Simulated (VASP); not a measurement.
# CdO2 (P-3m1) in VASP: a series of runs, part 2 of 2

VASP 6.6.1. Earlier steps stand in the parts before.

### Step 3. Atomic charges, PBEsol

The input, INCAR:

```
PREC     = Accurate       # precision mode
ENCUT    = 520            # plane-wave cutoff, eV
EDIFF    = 1E-7           # SCF threshold, eV
ISMEAR   = 0              # smearing method
SIGMA    = 0.02           # smearing width, eV
LREAL    = False          # projectors in reciprocal space
LASPH    = True           # aspherical terms in the spheres
NELM     = 60             # most SCF steps
ALGO     = Normal         # electronic algorithm
ISIF     = 2              # what is computed and relaxed
LWAVE    = False          # write WAVECAR
LCHARG   = True           # write CHGCAR
GGA      = PS             # functional
LORBIT   = 11             # projections on sites
LELF     = True           # ELF
LVHAR    = True
```

The input, KPOINTS:

```
Automatic mesh
0
Gamma
  9 9 7
```

The input, POSCAR:

```
CdO2
1.0
    3.4762295762      0.0000000000      0.0000000000
   -1.7381147881      3.0105031223      0.0000000000
    0.0000000000      0.0000000000      4.1480760000
Cd O
1 2
Direct
    0.0000000000      0.0000000000      0.0000000000
    0.3333333333      0.6666666667      0.2442190000
    0.6666666667      0.3333333333      0.7557810000
```

Potentials or basis: VASP PAW PBE potentials, release 64 (Cd, O).

On the command line:

```sh
$ cat potpaw_PBE.64/Cd/POTCAR potpaw_PBE.64/O/POTCAR > POTCAR
$ mpirun -np 1 vasp_std > vasp.out
```

OUTCAR:

```text
PREC = Accurate
   ENCUT = 520
   EDIFF = 1E-7
   ISMEAR = 0
   LREAL = False
   LASPH = True
   NELM = 60
   ISIF = 2
   GGA = PS
   LORBIT = 11

 ion  position               nearest neighbor table
   1  0.000  0.000  0.000-   2 2.25   3 2.25   2 2.25   3 2.25   3 2.25   2 2.25
   2  0.333  0.667  0.244-   1 2.25   1 2.25   1 2.25
   3  0.667  0.333  0.756-   1 2.25   1 2.25   1 2.25

  LATTYP: Found a hexagonal cell.
 ALAT       =     3.4762295762
 C/A-ratio  =     1.1932687152

  Lattice vectors:

 A1 = (   3.4762295762,   0.0000000000,   0.0000000000)
 A2 = (  -1.7381147881,   3.0105031223,   0.0000000000)
 A3 = (   0.0000000000,   0.0000000000,   4.1480760000)

Analysis of symmetry for initial positions (statically):
=====================================================================
 Subroutine PRICEL returns:
 Original cell was already a primitive cell.

 Routine SETGRP: Setting up the symmetry group for a
 hexagonal supercell.

 Subroutine GETGRP returns: Found 12 space group operations
 (whereof 12 operations were pure point group operations)
 out of a pool of 24 trial point group operations.

The static configuration has the point symmetry D_3d.

Analysis of symmetry for dynamics (positions and initial velocities):
=====================================================================
 Subroutine PRICEL returns:
 Original cell was already a primitive cell.

 Routine SETGRP: Setting up the symmetry group for a
 hexagonal supercell.

 Subroutine GETGRP returns: Found 12 space group operations
 (whereof 12 operations were pure point group operations)
 out of a pool of 24 trial point group operations.

The dynamic configuration has the point symmetry D_3d.

 Subroutine INISYM returns: Found 12 space group operations
 (whereof 12 operations are pure point group operations),
 and found     1 'primitive' translations
[... 123 lines left out ...]
   LHFCALC =     F    Hartree Fock is set to
   AEXX    =    0.0000 exact exchange contribution
   IVDW    =     0    specifies the selected vdW correction
   LEPSILON=     F    determine dielectric tensor
   LRPA    =     F    only Hartree local field effects (RPA)
 non-spin polarized calculation
 Gauss-broadening in eV      SIGMA  =   0.02
  energy-cutoff  :      520.00
  volume of cell :       43.41
 maximum number of plane-waves:      1197
 NGX is ok and might be reduce to    28
   NGX = 13   NGY = 13   NGZ = 15

 number of electron      23.9999993 magnetization

 Free energy of the ion-electron system (eV)
  ---------------------------------------------------
  ext. energy  EPLUGINS =         0.00000000
  ---------------------------------------------------
  free energy    TOTEN  =       -11.26488783 eV

  energy without entropy =      -11.26406617  energy(sigma->0) =      -11.26447700

 E-fermi :  -0.6765     XC(G=0): -10.4136

 val. band max:       -0.6782577362   @ k =   0.0000   0.0000   0.1429
 cond. band min:      -0.6743218576   @ k =   0.3333   0.0000   0.4286
 fundamental gap:      0.0039358786
 Fermi energy:        -0.6765108459

 k-point     1 :       0.0000    0.0000    0.0000
  band No.  band energies     occupation
      1     -17.7744      2.00000
      2     -16.3315      2.00000
      3      -7.9242      2.00000
      4      -7.9242      2.00000
      5      -7.5568      2.00000
      6      -6.9471      2.00000
[... 433 lines left out ...]
      3      -7.6173      2.00000
      4      -7.4649      2.00000
      5      -7.1669      2.00000
      6      -7.0410      2.00000
[... 8 lines left out ...]
     15       9.3481      0.00000
     16       9.9731      0.00000

 [... further k-points ...]

------------------------ aborting loop because EDIFF is reached ----------------------------------------

  FORCE on cell =-STRESS in cart. coord.  units (eV):
  Direction    XX          YY          ZZ          XY          YZ          ZX
  --------------------------------------------------------------------------------------
  -------------------------------------------------------------------------------------
  Total       -2.6222025     -2.6222025     -2.3970047      0.0000000      0.0000000      0.0000000
  in kB      -96.7793209    -96.7793209    -88.4678003      0.0000000      0.0000000      0.0000000
  external PRESSURE =     -94.0088140 kB  Pullay stress =       0.0000000 kB

 VOLUME and BASIS-vectors are now :
 -----------------------------------------------------------------------------
  energy-cutoff  :      520.00
  volume of cell :       43.41
      direct lattice vectors                 reciprocal lattice vectors
     3.476229576  0.000000000  0.000000000     0.287667997  0.166085196  0.000000000
    -1.738114788  3.010503122  0.000000000     0.000000000  0.332170391  0.000000000
     0.000000000  0.000000000  4.148076000     0.000000000  0.000000000  0.241075622

 POSITION                                       TOTAL-FORCE (eV/Angst)
 -----------------------------------------------------------------------------------
      0.00000      0.00000      0.00000        -0.000000      0.000000     -0.000000
     -0.00000      2.00700      1.01304        -0.000000      0.000000     -0.176845
      1.73811      1.00350      3.13504         0.000000     -0.000000      0.176845
 -----------------------------------------------------------------------------------
    total drift:                                0.000000     -0.000000      0.000000

  FREE ENERGIE OF THE ION-ELECTRON SYSTEM (eV)
  ---------------------------------------------------
  free  energy   TOTEN  =       -11.2648878309 eV

  energy  without entropy=      -11.2640661654  energy(sigma->0) =      -11.26447700

 total charge

# of ion       s       p       d       tot
------------------------------------------
    1        0.360   0.319   9.502  10.182
    2        1.596   3.164   0.000   4.760
    3        1.596   3.164   0.000   4.760
--------------------------------------------------
tot          3.553   6.647   9.502  19.702
```

stdout:

```text
POSCAR found type information on POSCAR CdO
 POSCAR found :  2 types and       3 ions
 scaLAPACK will be used
 -----------------------------------------------------------------------------
|                                                                             |
|                                                                             |
|     You enforced a specific xc type in the INCAR file but a different       |
|     I HOPE YOU KNOW WHAT YOU ARE DOING!                                     |
|                                                                             |
 -----------------------------------------------------------------------------

 LDA part: xc-table for (Slater+PW92), standard interpolation
 POSCAR, INCAR and KPOINTS ok, starting setup
 FFT: planning ... GRIDC
 FFT: planning ... GRID_SOFT
 FFT: planning ... GRID
 WAVECAR not read
 entering main loop
```

It took 19 s on 1 thread of Intel Xeon 6975P-C (Granite Rapids), shared host; peak memory 0.19 GiB.

What came out:

```yaml
Free_energy: -11.2649 eV
Pressure: -9.4 GPa
Largest_force: 0.177 eV/Å
Band_gap_on_the_k_mesh: none (metal or under the smearing width)
Valence_electrons_inside_the_program's_atomic_spheres: Cd 10.18; O 4.76
```

Forces on the atoms (eV/Å):
```
Cd   0.000  0.000  0.000
O    0.000  0.000 -0.177
O    0.000  0.000  0.177
```

Levels at points of the mesh, in eV from the Fermi level:
```tsv
k point	band 9	band 10	band 11	band 12	band 13	band 14	band 15	band 16
(0.00, 0.00, 0.00)	-0.93	-0.93	-0.06	-0.06	0.06	3.21	8.38	13.55
```

Caveat: the PAW data sets were made with another functional, which shifts forces and pressure a little.

### Step 4. Electron localisation function, PBEsol

The input, INCAR:

```
  PREC = Accurate
  ENCUT = 520
  EDIFF = 1E-6
  ISMEAR = 0
  SIGMA = 0.02
  LREAL = False
  LASPH = True
  NELM = 100
  ALGO = Fast
  ISIF = 2
  LWAVE = False
  LCHARG = True
  GGA = PS
  LELF = True
```

KPOINTS is that of step 3.

POSCAR is that of step 3.

On the command line:

```sh
$ cat potpaw_PBE.64/Cd/POTCAR potpaw_PBE.64/O/POTCAR > POTCAR
$ mpirun -np 1 vasp_std > vasp.out
```

It took 19 s on 1 thread of Intel Xeon 6975P-C (Granite Rapids), shared host; peak memory 0.19 GiB.

Results (log left out):

```yaml
Free_energy: -11.2649 eV
Pressure: -9.4 GPa
Largest_force: 0.176 eV/Å
Band_gap_on_the_k_mesh: none (metal or under the smearing width)
```

Forces in eV/Å, atoms in the order of the input:
```
Cd   0.000  0.000  0.000
O    0.000  0.000 -0.176
O    0.000  0.000  0.176
```

Stress tensor (GPa, compression positive):
```
-9.71  0.00  0.00
 0.00 -9.71  0.00
 0.00  0.00 -8.87
```

Levels at points of the mesh, in eV from the Fermi level:
| k point | band 8 | band 9 | band 10 | band 11 | band 12 | band 13 | band 14 | band 15 | band 16 |
| --- | --- | --- | --- | --- | --- | --- | --- | --- | --- |
| (0.00, 0.00, 0.00) | -2.18 | -0.93 | -0.93 | -0.06 | -0.06 | 0.06 | 3.21 | 8.38 | 13.56 |

Caveat: the PAW data sets were made with another functional, which shifts forces and pressure a little.

### Step 5. For comparison

An earlier run on the cell as given: functional PBE; potentials or basis VASP PAW PBE potentials, release 64 (Cd, O); cutoff 520 eV; k mesh 9 × 9 × 7; occupations fermi-dirac, width 0.05 eV; no spin polarisation.

* Pressure: -4.1 GPa
* Largest force: 0.022 eV/Å
* Band gap on the k mesh: none (metal or under the smearing width)

### Step 6. Summary

```csv
task,level,potentials or basis,k mesh,cutoff (eV),smearing,mesh quality,gap on the mesh (eV),pressure (GPa),largest force (eV/Å)
single point,PBE,"VASP PAW PBE potentials, release 64 (Cd_GW, O_GW)",5 × 5 × 4,500,gaussian 0.02 eV,coarse,none,-6.0,0.02
atomic charges,PBEsol,"VASP PAW PBE potentials, release 64 (Cd, O)",9 × 9 × 7,520,gaussian 0.02 eV,not flagged,none,-9.4,0.18
electron localisation function,PBEsol,"VASP PAW PBE potentials, release 64 (Cd, O)",9 × 9 × 7,520,gaussian 0.02 eV,not flagged,none,-9.4,0.18
single point,PBE,"VASP PAW PBE potentials, release 64 (Cd, O)",9 × 9 × 7,520,fermi-dirac 0.05 eV,not flagged,none,-4.1,0.02
```

Alike in all rows: no spin polarisation; cell as given.

Caveats: some runs use coarse meshes; the PAW data sets were made with another functional, which shifts forces and pressure a little (some runs); the cutoff is under 1.25 times the usual one of these potentials, so pressure, stress and relaxed cells hold a basis-set (Pulay) error (some runs).

Total energies depend on the potentials used, so only differences within one code and one set of settings carry meaning.
